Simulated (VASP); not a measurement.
CsAu under changes of volume

One of the cells (42.406 Å³/atom); the others are scaled copies at fixed shape and fractional positions:

```
Au Cs
1.0
     4.39359    0.00000    0.00000
     0.00000    4.39359    0.00000
     0.00000    0.00000    4.39359
Au Cs
1 1
Cartesian
  0.0000 0.0000 0.0000
  2.1968 2.1968 2.1968
```

```yaml
Program: VASP 6.6.1
Functional: HSE06
Potentials_or_basis: VASP PAW PBE potentials, release 64 (Au, Cs_sv)
Cutoff: 520 eV
k_mesh: 4 × 4 × 4
Occupations: gaussian, width 0.02 eV
Spin: no spin polarisation
```

```csv
volume (Å³/atom),energy over the lowest point (meV/atom),pressure (GPa),gap on the mesh (eV)
40.710,?,?,?
41.558,0.55,0.2,1.26
42.406,0.00,0.0,1.29
43.254,0.48,-0.2,1.32
44.102,1.89,-0.4,1.35
```

Question: What does the run at 40.710 Å³/atom give?

Answer: Energy over the lowest point 2.32 meV/atom; pressure 0.4 GPa; gap on the mesh 1.23 eV.

Worked out: A Birch-Murnaghan fit of order 2 (a polynomial in V^(-2/3)) to the other rows has its minimum at 42.42 Å³/atom with B0 = V·E''(V) = 9.7 GPa. It gives 2.24 meV/atom at 40.710 Å³/atom, against the run's 2.32, and -dE/dV = 0.4 GPa, against 0.4. A straight line through the other rows of the gap, of slope 1.51 eV per unit of ln V, extrapolates to 1.23 eV, against the run's 1.23.

Energies are extrapolated to zero smearing.

Caveats: the PAW data sets were made with another functional, which shifts forces and pressure a little; spin-orbit coupling is left out, which moves the levels of the heavy elements.

A mesh can miss the band edges.

Run times: 5 timed runs behind this (HSE06 equation of state; inputs of 2 atoms) took 56 to 61 s of wall time each (median 58 s), on 4 MPI ranks of Intel Xeon Platinum 8488C (Sapphire Rapids). Launch command: `mpirun -np 4 vasp_std > vasp.out`. The hosts were shared, so the times are rough.
